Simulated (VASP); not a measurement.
# BaF2 (BaF2 (Fm-3m)) (Fm-3m) in VASP: single point with PBE0

Aim: the single point of BaF2 (BaF2 (Fm-3m)) with PBE0.

Everything below comes from runs of VASP 6.6.1. Logs are shortened: lines on timing, memory, paths and dates and some standing lists are left out, and cuts for length are marked.

### 1 The cell of the first run

It takes space group Fm-3m (No. 225, cubic). Conventional cell: a = 6.138 Å, b = 6.138 Å, c = 6.138 Å, α = 90.00°, β = 90.00°, γ = 90.00°. Within 3.5 Å of Ba (site symmetry m-3m) lie 8 F at 2.66 Å. F (site symmetry -43m) has 4 Ba at 2.66 Å and 6 F at 3.07 Å within 3.5 Å.

### 2 Single point, PBE0

POSCAR

```
BaF2
1.0
    0.0000000000      3.0689858200      3.0689858200
    3.0689858200      0.0000000000      3.0689858200
    3.0689858200      3.0689858200      0.0000000000
Ba F
1 2
Direct
    0.0000000000      0.0000000000      0.0000000000
    0.2500000000      0.2500000000      0.2500000000
    0.7500000000      0.7500000000      0.7500000000
```

INCAR.step1

```
SYSTEM = BaF2
PREC = Accurate
ENCUT = 520
EDIFF = 1E-5
ISMEAR = 0
SIGMA = 0.01
LREAL = .False.
LASPH = .True.
NELM = 80
ALGO = Normal
ISIF = 2
LWAVE = .True.
LCHARG = .False.
GGA = PE
NBANDS = 19
LUSENCCL = .False.
```

INCAR.step2

```
SYSTEM = BaF2
PREC = Accurate
ENCUT = 520
EDIFF = 1E-6
ISMEAR = 0
SIGMA = 0.01
LREAL = .False.
LASPH = .True.
NELM = 80
ALGO = Normal
ISIF = 2
LWAVE = .False.
LCHARG = .False.
GGA = PE
LHFCALC = .True.
AEXX = 0.25
PRECFOCK = Normal
ISTART = 1
NBANDS = 19
LUSENCCL = .False.
```

KPOINTS

```
regular mesh
0
Gamma
  2 2 2
  0 0 0
```

Potentials or basis: VASP PAW PBE potentials, release 64 (Ba_sv, F).

Started as:

```console
cat potpaw_PBE.64/Ba_sv/POTCAR potpaw_PBE.64/F/POTCAR > POTCAR
cp INCAR.step1 INCAR
mpirun -np 1 vasp_std > vasp.out
cp INCAR.step2 INCAR
mpirun -np 1 vasp_std > vasp.out
```

OUTCAR:

```text
SYSTEM = BaF2
   PREC = Accurate
   ENCUT = 520
   EDIFF = 1E-6
   ISMEAR = 0
   LREAL = .False.
   LASPH = .True.
   NELM = 80
   ISIF = 2
   GGA = PE
   LHFCALC = .True.
   AEXX = 0.25
   PRECFOCK = Normal
   ISTART = 1

 ion  position               nearest neighbor table
   1  0.000  0.000  0.000-   3 2.66   3 2.66   3 2.66   2 2.66   3 2.66   2 2.66   2 2.66   2 2.66

   2  0.250  0.250  0.250-   1 2.66   1 2.66   1 2.66   1 2.66
   3  0.750  0.750  0.750-   1 2.66   1 2.66   1 2.66   1 2.66

  LATTYP: Found a face centered cubic cell.
 ALAT       =     6.1379716400

  Lattice vectors:

 A1 = (   0.0000000000,   3.0689858200,   3.0689858200)
 A2 = (   3.0689858200,   0.0000000000,   3.0689858200)
 A3 = (   3.0689858200,   3.0689858200,   0.0000000000)

Analysis of symmetry for initial positions (statically):
=====================================================================
 Subroutine PRICEL returns:
 Original cell was already a primitive cell.

 Routine SETGRP: Setting up the symmetry group for a
 face centered cubic supercell.

 Subroutine GETGRP returns: Found 48 space group operations
 (whereof 48 operations were pure point group operations)
 out of a pool of 48 trial point group operations.

The static configuration has the point symmetry O_h .

Analysis of symmetry for dynamics (positions and initial velocities):
=====================================================================
 Subroutine PRICEL returns:
 Original cell was already a primitive cell.

 Routine SETGRP: Setting up the symmetry group for a
 face centered cubic supercell.

 Subroutine GETGRP returns: Found 48 space group operations
 (whereof 48 operations were pure point group operations)
 out of a pool of 48 trial point group operations.

The dynamic configuration has the point symmetry O_h .

 Subroutine INISYM returns: Found 48 space group operations
 (whereof 48 operations are pure point group operations),
 and found     1 'primitive' translations

----------------------------------------------------------------------------------------

[... 72 lines left out ...]
   EDIFF  = 0.1E-05   stopping-criterion for ELM
   LREAL  =      F    real-space projection
   EDIFFG = 0.1E-04   stopping-criterion for IOM
   NSW    =      0    number of steps for IOM
   IBRION =     -1    ionic relax: 0-MD 1-quasi-New 2-CG
   NFREE  =      0    steps in history (QN), initial steepest desc. (CG)
   ISIF   =      2    stress and relaxation
   ISYM   =      3    0-nonsym 1-usesym 2-fastsym
   POTIM  = 0.5000    time-step for ionic-motion
   TEBEG  =    0.0;   TEEND  =   0.0 temperature during run
   PSTRESS=    0.0 pullay stress
   NELECT =      24.0000    total number of electrons
   NUPDOWN=      -1.0000    fix difference up-down
   EMIN   =  10.00;   EMAX   =-10.00  energy-range for DOS
   EFERMI =   0.00;   METHOD = LEGACY
   ISMEAR =     0;   SIGMA  =   0.01  broadening in eV -4-tet -1-fermi 0-gaus
   EFERMI_NEDOS =   21; number of points for ismear=-14 and -15
   IALGO  =     38    algorithm
   IMIX   =      1    mixing-type and parameters
     AMIX     =   0.40;   BMIX     =  1.00
     AMIX_MAG =   1.60;   BMIX_MAG =  1.00
  volume/ion in A,a.u.               =      19.27       130.04
  Fermi-wavevector in a.u.,A,eV,Ry     =   1.221257  2.307841 20.292660  1.491468
  Thomas-Fermi vector in A             =   2.356446
   LORBIT       =      0    0 simple, 1 ext, 2 COOP (PROOUT), +10 PAW based schemes
   GGA     = PE    functional components
   LHFCALC =     T    Hartree Fock is set to
   PRECFOCK=normal    Normal, Fast or Accurate (Low or Medium for compatibility)
   ENCUT4O =  -1.0   cutoff for four orbital integrals eV
   NKREDX  =     1    reduce k-point grid by
   NKREDY  =     1    reduce k-point grid by
   NKREDZ  =     1    reduce k-point grid by
   AEXX    =    0.2500 exact exchange contribution
   HFSCREEN=    0.0000 screening length (either q_TF or 0.3 A-1)
   HFSCREENC=   0.0000 screening length for correlation (either q_TF or 0.3 A-1)
   ENCUTFOCK=  -1.0 apply spherical cutoff to Coloumb kernel
   IVDW    =     0    specifies the selected vdW correction
   LEPSILON=     F    determine dielectric tensor
   LRPA    =     F    only Hartree local field effects (RPA)
 non-spin polarized calculation
 Gauss-broadening in eV      SIGMA  =   0.01
  energy-cutoff  :      520.00
  volume of cell :       57.81
 maximum number of plane-waves:      1588
  NGX = 28; NGY = 28; NGZ = 28

 number of electron      23.9999988 magnetization

 Free energy of the ion-electron system (eV)
  ---------------------------------------------------
  ext. energy  EPLUGINS =         0.00000000
  ---------------------------------------------------
  free energy    TOTEN  =       -21.21479970 eV

  energy without entropy =      -21.21479970  energy(sigma->0) =      -21.21479970

 E-fermi :  -3.9653     XC(G=0):  -6.9110

 val. band max:       -4.0327344724   @ k =   0.0000   0.0000   0.0000
 cond. band min:       5.7240406394   @ k =   0.0000   0.0000   0.0000
 fundamental gap:      9.7567751118
 Fermi energy:        -3.9653191636

 k-point     1 :       0.0000    0.0000    0.0000
  band No.  band energies     occupation
      1     -27.9333      2.00000
      2     -24.4889      2.00000
      3     -24.2671      2.00000
      4     -11.5719      2.00000
      5     -11.5719      2.00000
      6     -11.5718      2.00000
[... 43 lines left out ...]
      6     -11.3503      2.00000
[... 11 lines left out ...]
     18      12.2347      0.00000
     19      14.3563      0.00000

------------------------ aborting loop because EDIFF is reached ----------------------------------------

  FORCE on cell =-STRESS in cart. coord.  units (eV):
  Direction    XX          YY          ZZ          XY          YZ          ZX
  --------------------------------------------------------------------------------------
  -------------------------------------------------------------------------------------
  Total        1.1545630      1.1545630      1.1545630     -0.0000000      0.0000000     -0.0000000
  in kB       31.9973189     31.9973189     31.9973189     -0.0000000      0.0000000     -0.0000000
  external PRESSURE =      31.9973189 kB  Pullay stress =       0.0000000 kB

 VOLUME and BASIS-vectors are now :
 -----------------------------------------------------------------------------
  energy-cutoff  :      520.00
  volume of cell :       57.81
      direct lattice vectors                 reciprocal lattice vectors
     0.000000000  3.068985820  3.068985820    -0.162920271  0.162920271  0.162920271
     3.068985820  0.000000000  3.068985820     0.162920271 -0.162920271  0.162920271
     3.068985820  3.068985820  0.000000000     0.162920271  0.162920271 -0.162920271

 POSITION                                       TOTAL-FORCE (eV/Angst)
 -----------------------------------------------------------------------------------
      0.00000      0.00000      0.00000         0.000000     -0.000000      0.000000
      1.53449      1.53449      1.53449        -0.000000      0.000000     -0.000000
      4.60348      4.60348      4.60348         0.000000     -0.000000      0.000000
 -----------------------------------------------------------------------------------
    total drift:                               -0.000000      0.000000      0.000000

  FREE ENERGIE OF THE ION-ELECTRON SYSTEM (eV)
  ---------------------------------------------------
  free  energy   TOTEN  =       -21.2147996964 eV

  energy  without entropy=      -21.2147996964  energy(sigma->0) =      -21.21479970
```

OSZICAR.step1:

```text
N       E                     dE             d eps       ncg     rms          rms(c)
DAV:   1     0.145747715134E+03    0.14575E+03   -0.13232E+04   114   0.119E+03
DAV:   2    -0.112815295111E+02   -0.15703E+03   -0.15322E+03   145   0.258E+02
DAV:   3    -0.186688387951E+02   -0.73873E+01   -0.73599E+01   137   0.564E+01
DAV:   4    -0.187911866464E+02   -0.12235E+00   -0.12232E+00   131   0.712E+00
DAV:   5    -0.187950856628E+02   -0.38990E-02   -0.38990E-02   150   0.895E-01    0.875E+00
DAV:   6    -0.169780605567E+02    0.18170E+01   -0.69601E+00   114   0.210E+01    0.437E+00
DAV:   7    -0.169791578645E+02   -0.10973E-02   -0.32413E-01   122   0.386E+00    0.230E+00
DAV:   8    -0.169975788567E+02   -0.18421E-01   -0.63605E-02   117   0.265E+00    0.329E-01
DAV:   9    -0.170034775989E+02   -0.58987E-02   -0.13155E-02   122   0.827E-01    0.140E-01
DAV:  10    -0.170062959706E+02   -0.28184E-02   -0.34145E-03   122   0.374E-01    0.410E-02
DAV:  11    -0.170062901093E+02    0.58613E-05   -0.29078E-04   142   0.141E-01    0.289E-02
DAV:  12    -0.170062969121E+02   -0.68028E-05   -0.89449E-05   117   0.654E-02
   1 F= -.17006297E+02 E0= -.17006297E+02  d E =-.314799E-38
```

Run time: 57 s. Hardware: 1 × NVIDIA H100 80GB with 1 thread of AMD EPYC 7R13 (Zen 3), shared host; peak memory 1.3 GiB.

Results:

```
Free energy            : -21.2148 eV
Pressure               : 3.2 GPa
Band gap on the k mesh : 9.76 eV, direct
```

Caveat: the k points lie up to 0.89 Å⁻¹ apart; the PAW data sets were made with another functional, which shifts forces and pressure a little; spin-orbit coupling is left out, which moves the levels of the heavy elements. A k mesh can miss the band edges.
